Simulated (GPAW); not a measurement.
# SnAu (Yuanjiangite) (P6_3/mmc) in GPAW: settings compared

One crystal, SnAu (Yuanjiangite), is run at these levels: r2SCAN, PBEsol; tasks: equation of state, band structure.

Everything below comes from runs of GPAW 26.7.0. Logs are shortened: lines on timing, memory, paths and dates and some standing lists are left out, and cuts for length are marked. The log counts tension as positive stress, the text compression.

## 1. The crystal as given

It takes space group P6_3/mmc (No. 194, hexagonal). The conventional cell has a = 4.314 Å, b = 4.314 Å, c = 5.512 Å, α = 90.00°, β = 90.00°, γ = 120.00°. Au (site symmetry -3m) is surrounded by 2 Au at 2.76 Å and 6 Sn at 2.85 Å. Around Sn (site symmetry -6m2) lie 6 Au at 2.85 Å.

## 2. Equation of state, r2SCAN

run.py reads:

```python
from ase import Atoms
from ase.eos import EquationOfState
from ase.io import Trajectory
from ase.units import GPa
from ase.parallel import parprint
from gpaw import GPAW, PW

atoms = Atoms(['Au', 'Au', 'Sn', 'Sn'],
              cell=[[4.314, 0.0, 0.0],
                    [-2.157, 3.7360335919, 0.0],
                    [0.0, 0.0, 5.512]],
              scaled_positions=[[0.0, 0.0, 0.5],
                                [0.0, 0.0, 0.0],
                                [0.6666666667, 0.3333333333, 0.75],
                                [0.3333333333, 0.6666666667, 0.25]],
              pbc=True)

traj = Trajectory('eos.traj', 'w')
volumes, energies = [], []
for x in [0.94, 0.96, 0.98, 1.0, 1.02, 1.04, 1.06]:
    a = atoms.copy()
    a.set_cell(atoms.cell * x**(1 / 3), scale_atoms=True)
    calc = GPAW(mode=PW(600),
                xc='MGGA_X_R2SCAN+MGGA_C_R2SCAN',
                kpts={'size': (6, 6, 4), 'gamma': True},
                occupations={'name': 'fermi-dirac', 'width': 0.05},
                nbands=43,
                convergence={'density': 1e-05, 'energy': 1e-05},
                maxiter=150,
                txt=f'eos-{x:.2f}.txt')
    a.calc = calc
    energies.append(a.get_potential_energy(force_consistent=True))
    volumes.append(a.get_volume())
    p = -a.get_stress()[:3].mean() / GPa
    calc.write(f'eos-{x:.2f}.gpw')
    traj.write(a)
    parprint(f'{x:.2f} {volumes[-1]:10.4f} A^3 {energies[-1]:14.6f} eV {p:9.3f} GPa', flush=True)

v0, e0, B = EquationOfState(volumes, energies, eos='birchmurnaghan').fit()
parprint(f'V0 = {v0:.4f} A^3, E0 = {e0:.6f} eV, B0 = {B / GPa:.2f} GPa')
```

Potentials or basis: GPAW PAW data sets (gpaw-data 1.2.1), pw.

Run with:

```console
> OMP_NUM_THREADS=1 mpirun -n 4 gpaw python run.py
```

Output:

```text
__  _  _
 | _ |_)|_||  |
 |__||  | ||/\| - 26.7.0

Input parameters:
  mode=PW(ecut=600.0),
  convergence={'density': 1e-05, 'energy': 1e-05},
  kpts=MonkhorstPack(size=(6, 6, 4), gamma=True),
  maxiter=150,
  nbands=43,
  occupations=Occupations(name='fermi-dirac', width=0.05),
  xc=XC(name='MGGA_X_R2SCAN+MGGA_C_R2SCAN')

Diagonalizing LCAO Hamiltonian
Converting LCAO to pw mode

             Sn

       AuSn

       Au

Atoms  # Å, Bohr magnetons
|   | symbol |         x |        y |        z |    initial magnetic moments |
|---|--------|-----------|----------|----------|-----------------------------|
| 0 |     Au |  0.000000 | 0.000000 | 2.699739 | ( 0.0000,  0.0000,  0.0000) |
| 1 |     Au |  0.000000 | 0.000000 | 0.000000 | ( 0.0000,  0.0000,  0.0000) |
| 2 |     Sn |  2.112967 | 1.219922 | 4.049609 | ( 0.0000,  0.0000,  0.0000) |
| 3 |     Sn | -0.000000 | 2.439844 | 1.349870 | ( 0.0000,  0.0000,  0.0000) |

Unit cell  # Å
| periodic |         x |        y |        z |  lengths |     angles |
|----------|-----------|----------|----------|----------|------------|
|      yes |  4.225934 | 0.000000 | 0.000000 | 4.225934 |  90.000000 |
|      yes | -2.112967 | 3.659767 | 0.000000 | 4.225934 |  90.000000 |
|      yes |  0.000000 | 0.000000 | 5.399479 | 5.399479 | 120.000000 |

Number of symmetries: 12
Symmetry operations  # r_c * U_cc + t_c -> r_c
|    | kind |            matrix            |
|----|------|------------------------------|
|  0 |  σ   |  1, 1, 0,  0,-1, 0,  0, 0, 1 |
|  1 |  S6  |  1, 1, 0, -1, 0, 0,  0, 0,-1 |
|  2 |  E   |  1, 0, 0,  0, 1, 0,  0, 0, 1 |
|  3 |  C2  |  1, 0, 0, -1,-1, 0,  0, 0,-1 |
|  4 |  C2  |  0, 1, 0,  1, 0, 0,  0, 0,-1 |
|  5 |  C3  |  0, 1, 0, -1,-1, 0,  0, 0, 1 |
|  6 |  S6  |  0,-1, 0,  1, 1, 0,  0, 0,-1 |
|  7 |  σ   |  0,-1, 0, -1, 0, 0,  0, 0, 1 |
|  8 |  σ   | -1, 0, 0,  1, 1, 0,  0, 0, 1 |
|  9 |  i   | -1, 0, 0,  0,-1, 0,  0, 0,-1 |
| 10 |  C3  | -1,-1, 0,  1, 0, 0,  0, 0, 1 |
| 11 |  C2  | -1,-1, 0,  0, 1, 0,  0, 0,-1 |

BZ-sampling:
  Number of BZ points: 144
  Number of IBZ points: 24

  Monkhorst-Pack size: [6, 6, 4]
  Monkhorst-Pack shift: [0.08333333333333333, 0.08333333333333333, 0.125]

K-points  # in reciprocal-cell coordinates
|     |                                coordinates |     weight |
|-----|--------------------------------------------|------------|
|   0 | (  0.00000000,   0.00000000,   0.00000000) | 0.00694444 |
|   1 | (  0.00000000,   0.00000000,   0.25000000) | 0.01388889 |
|   2 | (  0.00000000,   0.00000000,   0.50000000) | 0.00694444 |
|   3 | (  0.16666667,   0.00000000,  -0.25000000) | 0.04166667 |
|   4 | (  0.16666667,   0.00000000,   0.00000000) | 0.04166667 |
|   5 | (  0.16666667,   0.00000000,   0.25000000) | 0.04166667 |
|   6 | (  0.16666667,   0.00000000,   0.50000000) | 0.04166667 |
|   7 | (  0.33333333,  -0.16666667,   0.00000000) | 0.04166667 |
|   8 | (  0.33333333,  -0.16666667,   0.25000000) | 0.08333333 |
|   9 | (  0.33333333,  -0.16666667,   0.50000000) | 0.04166667 |
| ... |                                            |            |
|  23 | (  0.50000000,   0.50000000,   0.50000000) | 0.02083333 |

Plane wave coefficients: 2818
Cutoff: 600.0 eV

Spin-components: 1 (collinear spins)
Bands:           43
Projectors:      24
Spin-degeneracy: 2
Datatype:        complex128

Parallelization:
  kpt:    4
  domain: 1
  band:   1

Density:
  Valence electrons: 50.0
  Components: 1
  Grid points: [24 24 32]
  Charge: 0.0  # |e|

Potential:
  Grid points: [24 24 32]

species:
  Au:
    name:    Gold
    Z:       79.0
    valence: 11
    core:    68
    charge:  0.0  # [|e|]
    compensation charges:
      type: gauss
      rc: 0.42  # [Å]
      lmax: 2
    cutoffs:
      filter: 2.33  # [Å]
      core: 2.81  # [Å]
    projectors
    | kind |    occ | energy [eV] | rcut [Å] |
    |------|--------|-------------|----------|
    |   6s |  1.000 |      -5.728 |    1.323 |
    |   6p |  0.000 |      -0.775 |    1.323 |
    |   5d | 10.000 |      -6.891 |    1.323 |
    |    s |        |      21.484 |    1.323 |
    |    p |        |      26.436 |    1.323 |
    |    d |        |      20.321 |    1.323 |

    Using partial waves for Au as LCAO basis

  Sn:
    name:    Tin
    Z:       50.0
    valence: 14
    core:    36
    charge:  0.0  # [|e|]
    compensation charges:
      type: gauss
      rc: 0.38  # [Å]
      lmax: 2
    cutoffs:
      filter: 2.23  # [Å]
      core: 2.35  # [Å]
    projectors
    | kind |    occ | energy [eV] | rcut [Å] |
    |------|--------|-------------|----------|
    |   5s |  2.000 |     -10.538 |    1.201 |
    |   5p |  2.000 |      -3.696 |    1.270 |
    |   4d | 10.000 |     -25.845 |    1.185 |
    |    s |        |      16.674 |    1.201 |
    |    p |        |      23.515 |    1.270 |
    |    d |        |       1.367 |    1.185 |

    Using partial waves for Sn as LCAO basis

Reference energy: -1369217.928833  # eV

eigensolver:
  PPCG
  Converge bands: occupied
  niter=2

density mixing:
  MSR1-Mixer
  Pratt-step length: 0.05
  Maximum mixing coefficient: 0.75
  Old densities: 10
  SVD Regularization: 0.005
  Good broyden scale: 1.0
  Trust region scale: 1.0
  Backstep threshold: 4.0
  History deletion threshold: 6.0
  Fourier metric: weight=20.0, sigma=0.015

occupation numbers:
  Fermi-Dirac:
    width: 0.0500  # eV

poisson solver:
  ecut: 4800.0  # eV

xc functional:
  name: MGGA_X_R2SCAN+MGGA_C_R2SCAN with 2 nearest neighbor stencil

convergence criteria:
- Maximum integral of absolute [dens]ity change: 1e-05 electrons / valence electron
- Maximum [total energy] change in last 3 cyles: 1e-05 eV / valence electron
- Maximum integral of absolute [eigenst]ate change: 4e-08 eV^2 / valence electron
maximum number of iterations: 150

SCF iterations
|iter     | |      energy | eigst |  dens |
|---------|-|-------------|-------|-------|
|iter:   1| |  -81.879865 | +0.34 |       |
|iter:   2| |  -76.665180 | -1.07 | -1.24 |
|iter:   3| |  -76.270095 | -1.98 | -1.30 |
|iter:   4| |  -76.223761 | -2.35 | -1.61 |
|iter:   5| |  -76.227720 | -3.18 | -2.18 |
|iter:   6| |  -76.229158 | -4.12 | -2.62 |
|iter:   7| |  -76.229243 | -4.82 | -2.99 |
|iter:   8| |  -76.229286c| -5.44 | -3.38 |
|iter:   9| |  -76.229277c| -6.75 | -4.03 |
|iter:  10| |  -76.229277c| -7.74c| -4.44 |
|iter:  11| |  -76.229277c| -7.98c| -4.94 |
|iter:  12| |  -76.229277c| -8.55c| -5.57c|

Converged in 12 steps
Energy contributions relative to reference atoms: (reference = -1369217.928833)

Energy contributions:
  Kinetic:          44.364850
  Coulomb:         -41.166317
  Zero:              0.134215
  External:          0.000000
  Xc:              -79.558217
  Entropy:          -0.007616
  Spinorbit:         0.000000
  ----------------------------
  Free energy:     -76.233085
  Extrapolated:    -76.229277

dipole moment: (-14.619822, -25.322274, -18.679767)  # |e|*Ang

Fermi level: 9.310
Eigenvalues  # (at kpt = [0.000, 0.000, 0.000])
| band index |      eig [eV] | occ [0-2] |
|------------|---------------|-----------|
|          0 |       -13.282 |     2.000 |
|        ... |               |           |
|         15 |         2.440 |     2.000 |
|         16 |         3.008 |     2.000 |
|         17 |         3.008 |     2.000 |
|         18 |         3.829 |     2.000 |
|         19 |         3.829 |     2.000 |
|         20 |         4.938 |     2.000 |
[... 8 lines left out ...]
|         29 |        13.917 |     0.000 |
|         30 |        15.675 |     0.000 |
|        ... |               |           |
|         42 |        24.809 |     0.000 |

No gap
No difference between direct/indirect transitions

Stress tensor  # eV/Ang^3
|         x |         y |         z |
|-----------|-----------|-----------|
| -0.065131 |  0.000000 |  0.000000 |
| -0.000000 | -0.065131 |  0.000000 |
|  0.000000 |  0.000000 | -0.092048 |

# Writing to eos-0.94.gpw (mode='')
```

It took 3.6 min on 4 MPI ranks of AMD EPYC 7R43 (Zen 3), shared host; peak memory 0.88 GiB.

Results:

| Property | Result |
| --- | --- |
| Equilibrium volume | 23.15 Å³/atom (rough: see the caveat) |
| Bulk modulus at fixed shape and positions | 87 GPa (rough) |

Energy against volume, from the lowest point:
```csv
volume (Å³/atom),energy (meV/atom)
20.877,75.82
21.321,46.97
21.765,25.81
22.210,11.40
22.654,3.02
23.098,0.00
23.542,1.65
```

Caveat: with these Cu and Au data sets, volumes or pressures lay over 1.5 % or 2 GPa off other programs in two to four cells of ten; the cell was scaled at fixed shape and fractional positions, which overstates the stiffness of a crystal with free parameters, most of all of layers and chains; the PAW data sets were made with another functional, which shifts forces and pressure a little. Spin-orbit coupling is left out, which matters for the levels of Au.

## 3. Band structure, PBEsol

run.py reads:

```python
from ase import Atoms
from ase.dft.bandgap import bandgap
from ase.io import write
from ase.units import GPa
from gpaw import GPAW, PW, setup_paths

setup_paths.insert(0, '.')

atoms = Atoms(['Au', 'Au', 'Sn', 'Sn'],
              cell=[[4.314, 0.0, 0.0],
                    [-2.157, 3.7360335919, 0.0],
                    [0.0, 0.0, 5.512]],
              scaled_positions=[[0.0, 0.0, 0.5],
                                [0.0, 0.0, 0.0],
                                [0.6666666667, 0.3333333333, 0.75],
                                [0.3333333333, 0.6666666667, 0.25]],
              pbc=True)

calc = GPAW(mode=PW(600),
            xc='PBEsol',
            kpts={'size': (6, 6, 4), 'gamma': True},
            occupations={'name': 'fermi-dirac', 'width': 0.05},
            nbands=43,
            convergence={'density': 1e-05, 'energy': 1e-05},
            maxiter=150,
            txt='gpaw.txt')
atoms.calc = calc
energy = atoms.get_potential_energy()
forces = atoms.get_forces()
stress = atoms.get_stress()
calc.write('gs.gpw')
write('result.traj', atoms)
print(f'Energy: {energy:.6f} eV')
print('Forces (eV/A):')
print(forces.round(4))
print('Stress (GPa):', (stress / GPa).round(3))
print('Fermi level:', round(calc.get_fermi_level(), 4), 'eV')
print(f'Gap: {bandgap(calc)[0]:.4f} eV, direct: {bandgap(calc, direct=True)[0]:.4f} eV')

path = atoms.cell.bandpath('GMKGALHA,LM,KH', npoints=100, eps=1e-4)
bs_calc = calc.fixed_density(kpts=path, symmetry='off', nbands=63,
                             convergence={'bands': 'CBM+6.0', 'eigenstates': 1e-6}, txt='bands.txt')
bs = bs_calc.band_structure()
bs.write('bs.json')
print(f'Gap on the path: {bandgap(bs_calc)[0]:.4f} eV')
```

Potentials or basis: PAW data sets generated in the run's folder for this functional, pw.

Run with:

```console
> gpaw-setup -f PBEsol Au Sn
> OMP_NUM_THREADS=1 python run.py
```

Run time: 96 s. Hardware: 1 thread of AMD EPYC 9R45 (Zen 5), shared host; peak memory 0.64 GiB.

It converged, with:

```
Free energy             : -17.4227 eV
Pressure                : 1.7 GPa
Band gap along the path : none (metal or under the smearing width)
```

Stress tensor (GPa, compression positive):
```
1.08 0.00 0.00
0.00 1.08 0.00
0.00 0.00 3.03
```

Levels at the corners of the path, in eV from the Fermi level:
```csv
point,band 22,band 23,band 24,band 25,band 26,band 27,band 28,band 29
Γ,-3.86,-0.91,0.85,0.85,2.87,3.08,3.32,3.32
M,-3.85,-2.22,-1.97,-1.90,-1.13,0.80,3.62,4.80
K,-3.90,-3.90,-1.39,-0.25,-0.25,0.98,0.98,1.58
Γ,-3.86,-0.91,0.85,0.85,2.87,3.08,3.32,3.32
A,-4.95,0.15,0.15,2.57,2.57,2.57,2.57,4.71
L,-4.54,-3.97,-3.97,0.52,0.52,1.67,1.67,4.85
H,-4.79,-3.32,-3.32,-2.35,-2.35,5.06,5.06,6.02
A,-4.95,0.15,0.15,2.57,2.57,2.57,2.57,4.71
L,-4.54,-3.97,-3.97,0.52,0.52,1.67,1.67,4.85
M,-3.85,-2.22,-1.97,-1.90,-1.13,0.80,3.62,4.80
K,-3.90,-3.90,-1.39,-0.25,-0.25,0.98,0.98,1.58
H,-4.79,-3.32,-3.32,-2.35,-2.35,5.06,5.06,6.02
```

Caveat: with these Cu and Au data sets, volumes or pressures lay over 1.5 % or 2 GPa off other programs in two to four cells of ten; spin-orbit coupling is left out, which moves the levels of the heavy elements.
